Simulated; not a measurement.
**A disordered cell of LaV2BiO8 beside its crystal**

Computed with a plane-wave PAW code (scalar-relativistic, PAW set soft_2): PBE, no spin polarisation, 420 eV cutoff. The crystal was solved on a k mesh of 4×4×4 points, the disordered cell on 2×2×2.

The crystal, relaxed (space group 119):

```xyz
12
Lattice="-3.7335 3.7335 3.2594 3.7335 -3.7335 3.2594 3.7335 3.7335 -3.2594" Properties=species:S:1:pos:R:3 pbc="T T T"
Bi    0.0000    0.0000    0.0000
La    3.7335    0.0000    1.6297
O     1.3377    3.7335    2.7177
O     3.7335    2.4111    1.1081
O     0.0000    1.3225    4.3675
O    -1.3377    3.7335    2.7177
O     2.4111    3.7335   -1.1081
O     0.0000    5.0712    0.5417
O     0.0000    2.3959    0.5417
O     1.3225    0.0000    2.1513
V     0.0000    3.7335    1.6297
V     0.0000    0.0000    3.2594
```

24 atoms were packed at random into a cubic cell of 22 % more volume than the crystal, run there for 480 fs with a thermostat set to 2805 K, cooled for 480 fs (to 380 K at the end) and relaxed with the volume free. That is too short for the atoms to find their places (mean square shift in the hot run: La 1.5, V 1.0, Bi 0.3, O 3.3 Å²), so the result is one frozen random packing, not an equilibrated glass.

| neighbours | within (Å) | crystal, mean (range) | disordered, mean (range) | mean distance, crystal (Å) | mean distance, disordered (Å) |
| --- | --- | --- | --- | --- | --- |
| O around V | 2.24 | 4.0 | 4.5 (4 to 5) | 1.72 | 1.79 |
| O around Bi | 3.19 | 8.0 | 6.5 (6 to 7) | 2.49 | 2.52 |
| O around La | 3.21 | 8.0 | 6.0 | 2.51 | 2.47 |

The disordered cell lies 0.22 eV an atom above the crystal and takes 18 % more volume. That lies within a few per cent of the volume it was packed at and isn't the density of an equilibrated glass. Its gap on the mesh is 1.91 eV, against 3.10 eV in the crystal. Bader charges: La 2.14 to 2.17 e, V 2.14 to 2.20 e, Bi 1.84 to 1.89 e, O -1.24 to -0.91 e.

The disordered cell:

```
LaV2BiO8 disordered
1.0
     7.5428    0.0000    0.0000
     0.0000    7.5428    0.0000
     0.0000    0.0000    7.5428
Bi La O V
2 2 16 4
Direct
  0.2504 0.3431 0.3541
  0.4935 0.1090 0.6637
  0.9033 0.3848 0.8959
  0.6919 0.0194 0.1519
  0.9855 0.9295 0.0345
  0.5249 0.8788 0.4272
  0.5224 0.2573 0.2725
  0.2023 0.0003 0.3945
  0.6640 0.5553 0.0227
  0.2638 0.9613 0.7789
  0.3730 0.8986 0.1103
  0.4249 0.5756 0.2823
  0.9523 0.3761 0.5754
  0.6735 0.1669 0.8862
  0.1808 0.2315 0.0045
  0.7674 0.6243 0.3704
  0.9023 0.6765 0.7282
  0.3481 0.3385 0.6183
  0.8311 0.3120 0.1969
  0.1419 0.6626 0.4258
  0.1894 0.0071 0.9871
  0.6471 0.4713 0.2262
  0.3274 0.8227 0.3382
  0.9412 0.5951 0.5276
```

Caveats: relaxed at the zone centre alone, so forces of up to 0.5 eV/Å are left on the mesh used here; the cell was held cubic, which leaves uneven stresses of up to 2.6 GPa; one small cell; the crystal itself isn't shown to be the stable phase.

Wall times, where recorded: PBE cell relaxation (3 runs, 12 to 24 atoms), 10 to 47 s each; PBE single point (24 atoms), 45 s; PBE dynamics run (2 runs, 24 atoms), 5.2 to 5.9 min each. They ran on 8 threads of Arm Neoverse V1. Launch command: `dft run input.yaml --threads 8 --pin off --max-ram 14336MiB --backend cpu --events-out ev --progress --plain --runs-dir out`. This isn't a like-for-like benchmark. The hosts were shared with other jobs. The program was a development build.
